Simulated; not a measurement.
# NbCu3Te4: normal modes, part 2 of 2

The task, for NbCu3Te4: relax the cell and compute the harmonic modes.

DFT PBEsol, scalar-relativistic, plane waves, PAW.

### Step 4. Zero of the scan

The input, input.yaml:

```yaml
crystal:
  lattice:
    - [5.856470979, 0.0, 0.0]
    - [0.0, 5.856470979, 0.0]
    - [0.0, 0.0, 5.856470979]
  atoms:
    - { symbol: Nb, position: [0.0, 0.0, 0.0] }
    - { symbol: Cu, position: [0.0, 0.0, 0.5] }
    - { symbol: Cu, position: [0.0, 0.5, 0.0] }
    - { symbol: Cu, position: [0.5, 0.0, 0.0] }
    - { symbol: Te, position: [0.7390227023, 0.7390227023, 0.2609772977] }
    - { symbol: Te, position: [0.7390227023, 0.2609772977, 0.7390227023] }
    - { symbol: Te, position: [0.2609772977, 0.7390227023, 0.7390227023] }
    - { symbol: Te, position: [0.2609772977, 0.2609772977, 0.2609772977] }
basis:
  ecutwfc: 420
kpoints:
  mp_grid: { grid: [6, 6, 6] }
hamiltonian:
  xc: pbesol
scf:
  occupations: { method: gaussian, width: 0.05 }
output:
  forces: true
  stress: true
  eigenvalues: true
  write_density: true
  write_potential: true
  elf: true
  volumetric_format: npy
```

Run with:

```console
> dft run input.yaml --threads 2 --pin off --max-ram 5120MiB --backend cpu --events-out ev --progress --plain --runs-dir out
```

The log of the run, shortened:

```text
Warning: RAYON_NUM_THREADS=2 ignored (pool sized by the plan → 2); use --threads N
[...]
Pseudopotentials: kind: paw
Pseudopotential: Nb, paw, valence charge 13, recommended cutoff 420 eV (normal), Nb.paw
Pseudopotential: Cu, paw, valence charge 19, recommended cutoff 420 eV (normal), Cu.paw
Pseudopotential: Te, paw, valence charge 16, recommended cutoff 420 eV (normal), Te.paw
Functional definition: PBEsol
[...]
Crystal: 8 atoms, lattice volume = 200.867 Å³
Basis set: ecut = 420 eV, 3887 PW (Γ), exchange–correlation on 80×80×80 points (8 copies of the dense FFT grid, shifted against one another)
Bands: 81, of which v1, the nominal top of the filled ones, is band 67 counted from 1 (66 counted from 0)
Symmetry: 24 space group operations
Space group: P-43m (ITA 215), of the structure as read, at distance tolerance 5.9e-5 Å
k-points: 20 of 216 (time reversal used)
[...]
SCF iter   9: F=-51869.782478 eV  HF=-51869.782478 eV  |F-HF|=1.75e-9  |Δ(HF+E_count)|=   1.22e-8  Δρ=5.20e-6  dr2=4.27e-8  ethr=7.46e-11  ⟨swp⟩=14.2  Hψ=11433  notcnv=0
[...]
SCF converged after 9 iterations
Free energy (F): -51869.782478 eV
[...]
E sigma→0 (E₀):  -51869.782478 eV
Fermi energy:    10.201917 eV
[...]
--- Forces (eV/Å), atoms counted from 1 ---
  atom   1  Nb    -0.00000000     0.00000000     0.00000000
  atom   2  Cu     0.00000000    -0.00000000     0.00000000
  atom   3  Cu     0.00000000     0.00000000     0.00000000
  atom   4  Cu     0.00000000    -0.00000000    -0.00000000
  atom   5  Te     0.00002347     0.00002347    -0.00002347
  atom   6  Te     0.00002347    -0.00002347     0.00002347
  atom   7  Te    -0.00002347     0.00002347     0.00002347
  atom   8  Te    -0.00002347    -0.00002347    -0.00002347
[...]
--- Stress (GPa, compression-positive) ---
        0.003301      -0.000000       0.000000
        0.000000       0.003301      -0.000000
        0.000000      -0.000000       0.003301
  P = ⅓ Tr σ = 0.0033 GPa (0.033 kbar)
--- Band table (eV; the first three rows and the last of 20) ---
[...]
```

Wall time 23 s (2 threads of Arm Neoverse V2, shared host); peak memory 0.61 GiB.

Density in a lattice plane of the grid's cell (edges 5.86 and 5.86 Å, at 0.000 of the third edge), which holds Nb and Cu.

Ten even steps from ' ' (0.02 e/Å³) to '@' (70.06 e/Å³):
```
                      ::==::                    
                                                
                                                
                                                
                                                
                                                
                                                
                                                
==::                                          ::
@@++..                                      ..++
==::                                          ::
                                                
                                                
                                                
                                                
                                                
                                                
                                                
                      ::==::                    
                    ..++@@++..                  
```
Columns run along the first of these edges and rows up along the second, over one cell in 24 and 20 even steps from the bottom left corner. Atoms in the plane (fractional): Nb at (0.00, 0.00), Cu at (0.00, 0.50), Cu at (0.50, 0.00).

ELF in the same plane.

Ten even steps from '0' (0.01) to '9' (0.93):
```
467621231135753113212676
887412332122222123321478
443223443211111234432234
111234543221112234543211
223345544321112344554332
223344443221112234444332
111223332210001223332211
221112221100000112221112
753111211000000011211135
984211110000000001111248
753111211000000011211135
221112221100000112221112
111223332210001223332211
223344443221112234444332
223345544321112344554332
111234543221112234543211
443223443211111234432234
887412332122222123321478
467621231135753113212676
037621221248984212212673
```
Columns run along the first of these edges and rows up along the second, over one cell in 24 and 20 even steps from the bottom left corner. Atoms in the plane (fractional): Nb at (0.00, 0.00), Cu at (0.00, 0.50), Cu at (0.50, 0.00).

Both are smooth fields of the valence electrons: close to the nuclei they are not physical.

Maxima of ELF outside the ion cores: 0.75 beside Te, off the lines to its neighbours, 1.3 Å from Te.

The reference gives a free energy of -51869.7825 eV, pressure 0.00 GPa, largest force 0.000 eV/Å and gap on the mesh 0.88 eV.

### Step 5. Zone-centre phonons by finite displacements

Changes to input.yaml since step 4:

```diff
@@ -23,8 +23,8 @@
 output:
-  forces: true
-  stress: true
   eigenvalues: true
-  write_density: true
-  write_potential: true
-  elf: true
-  volumetric_format: npy
+phonons:
+  method: fd
+  supercell: [1, 1, 1]
+  amplitude: 0.02
+  eigenvectors: true
+  dielectric: false
```

Run with:

```console
> dft run input.yaml --threads 2 --pin off --max-ram 5120MiB --backend cpu --events-out ev --progress --plain --runs-dir out
```

The log of the run, shortened:

```text
Warning: RAYON_NUM_THREADS=2 ignored (pool sized by the plan → 2); use --threads N
[...]
Pseudopotentials: kind: paw
Pseudopotential: Nb, paw, valence charge 13, recommended cutoff 420 eV (normal), Nb.paw
Pseudopotential: Cu, paw, valence charge 19, recommended cutoff 420 eV (normal), Cu.paw
Pseudopotential: Te, paw, valence charge 16, recommended cutoff 420 eV (normal), Te.paw
Functional definition: PBEsol
[...]
Crystal: 8 atoms, lattice volume = 200.867 Å³
Basis set: ecut = 420 eV, 3887 PW (Γ), exchange–correlation on 80×80×80 points (8 copies of the dense FFT grid, shifted against one another)
Bands: 81, of which v1, the nominal top of the filled ones, is band 67 counted from 1 (66 counted from 0)
Symmetry: 24 space group operations
k-points: 20 of 216 (time reversal used)
[...]
  atom   7  Te    -0.00004224     0.00004224     0.00004224
  atom   8  Te    -0.00004224    -0.00004224    -0.00004224
[...]
--- Band table (eV; the first three rows and the last of 20) ---
[...]
--- Phonons: 4 displaced members + reference (amplitude 0.02 Å, Σ member SCF iterations 43) ---
  symmetry images taken by strict's conditions (phonons.symmetry_images: auto; settled by no image being taken that strict refuses)
  ASR residual: 1.566e-3 → 0.000e0 eV/Å²; symmetrization residual: 8.592e-4 eV/Å²
  largest component of a force at the reference: 4.2e-5 eV/Å
  ASR residual per site (eV/Å²): 1.14e-3 1.57e-3 1.57e-3 1.57e-3 1.23e-3 1.23e-3 1.23e-3 1.23e-3
  Γ frequencies (cm⁻¹): 0.00 0.00 0.00 63.47 63.47 63.47 100.42 100.42 100.42 131.98 131.98 147.84 147.84 147.84 171.78 171.78 171.78 173.01 178.77 178.77 178.77 261.71 261.71 261.71
  density of states and harmonic sums: on the 11×11×11 q-mesh, interpolated from the force constants of a 1×1×1 supercell (no non-analytic term)
  largest difference from the sums on the solved wave vectors: F 7.65e-1 eV, S 1.02e-3 and C_V 2.58e-4 eV/K
[...]
```

Run time: 5.5 min. Hardware: 2 threads of Arm Neoverse V2, shared host; peak memory 1.5 GiB.

The modes, lowest first (cm⁻¹, without the LO–TO term): 1: 0, 2: 0, 3: 0, 4: 63, 5: 63, 6: 63, 7: 100, 8: 100, 9: 100, 10: 132, 11: 132, 12: 148, 13: 148, 14: 148, 15: 172, 16: 172, 17: 172, 18: 173, 19: 179, 20: 179, 21: 179, 22: 262, 23: 262, 24: 262. Three modes near zero are the rigid translations.

### Step 6. What came out

This closing draws on all 2 parts. Changes of volume or cell count from the first structure of part 1.

| quantity | value |
| --- | --- |
| relaxed cell | a = 5.856 Å, b = 5.856 Å, c = 5.856 Å, α = 90.00°, β = 90.00°, γ = 90.00° |
| space group (0.01 Å) | P-43m (No. 215) |
| volume | 25.11 Å³/atom |
| formation energy (elements from runs with the same settings, not shown) | -0.25 eV/atom |
| modes | 24 from 0 to 262 cm⁻¹ |

The cell shrank by 5.7 % in volume on relaxing. The cell is stable against its own zone-centre modes, which says nothing of other wave vectors. Spin-orbit coupling is left out, which matters for the bands of Te.
